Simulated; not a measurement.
## BPd$_{2}$: enthalpy under pressure, worked through

Level of theory: DFT r2SCAN, scalar-relativistic, plane waves, PAW. Run with 500 eV cutoff, 8×8×12 k-mesh, Gaussian smearing of 0.10 eV, no spin polarisation.

Reference structure (relaxed):

```
B Pd
1.0
     4.70722    0.00000    0.00000
     0.00000    5.13828    0.00000
     0.00000    0.00000    3.14707
B Pd
2 4
Cartesian
  0.0000 0.0000 0.0000
  2.3536 2.5691 1.5735
  1.2005 1.7662 0.0000
  3.5067 3.3721 0.0000
  3.5541 0.8029 1.5735
  1.1531 4.3353 1.5735
```

Cell and atoms were relaxed at each target pressure within the start's symmetry (Pnnm), at zero temperature; other phases can be more stable under pressure. H = E + PV with P the target; E is the free energy at the smearing used, whose derivative the pressure is, per atom and counted from zero pressure.

| P (GPa) | V (Å³/atom) | E − E0 (meV) | H − H0 (meV) |
| --- | --- | --- | --- |
| 0 | 12.686 | 0.0 | 0.0 |
| 3 | 12.490 | 1.8 | 235.7 |
| 8 | 12.204 | 11.5 | 620.9 |
| 15 | 11.856 | 36.2 | 1146.2 |

Thermodynamics gives dH/dP = V along a relaxed path. Integrate V over P by the trapezoid rule and compare with the computed enthalpies.

With 1 eV/Å³ = 160.22 GPa, each step adds the mean volume times ΔP / 160.22:
```csv
P (GPa),∫V dP (meV),H − H0 (meV),difference (meV)
3,235.7,235.7,0.0
8,621.0,620.9,0.1
15,1146.6,1146.2,0.4
```

V(P) curves upward, so the trapezoid rule runs high; integrating a smooth curve through the same points (P as a polynomial of degree 3 in ln V) puts that excess at about 0.3 meV at 15 GPa, against the 0.4 meV found.

At 15 GPa, how much of the enthalpy change is stored energy and how much is the PV term?

E rises by 36 meV/atom and PV is 15 × 11.856 / 160.22 = 1110 meV/atom, so PV makes 97 % of ΔH. So between rival structures at high pressure a small difference in volume can outweigh the difference in energy: 1 % of this volume is worth 11.1 meV/atom at this pressure.

What bulk modulus do the lowest pressures give, and how is the compression shared among the axes?

From the pressures that the runs reached, -3.01 GPa (12.907 Å³) and 3.02 GPa (12.490 Å³), B = −ΔP/Δln V = 6.03 / 0.0328 = 183 GPa, a mean over that range. The linear compressibilities −Δln(length)/ΔP are 2.19 along a, 1.28 along b, 1.98 along c (in TPa⁻¹). With fixed angles they add up to 1/B: 5.45 against 5.45. Softest: a, at 40 % of the volume change per axis.

Timing: 5 of the runs behind this (inputs of 6 atoms) took 6 to 8.3 min of wall time each (median 6.1 min), on one thread of Arm Neoverse V1. Of these: r2SCAN cell relaxation, 8.3 min. Launch command: `dft run input.yaml --threads 1 --pin off --max-ram 2560MiB --backend cpu --events-out ev --progress --plain --runs-dir out`. The hosts were shared, so the times are rough. The program was a development build.
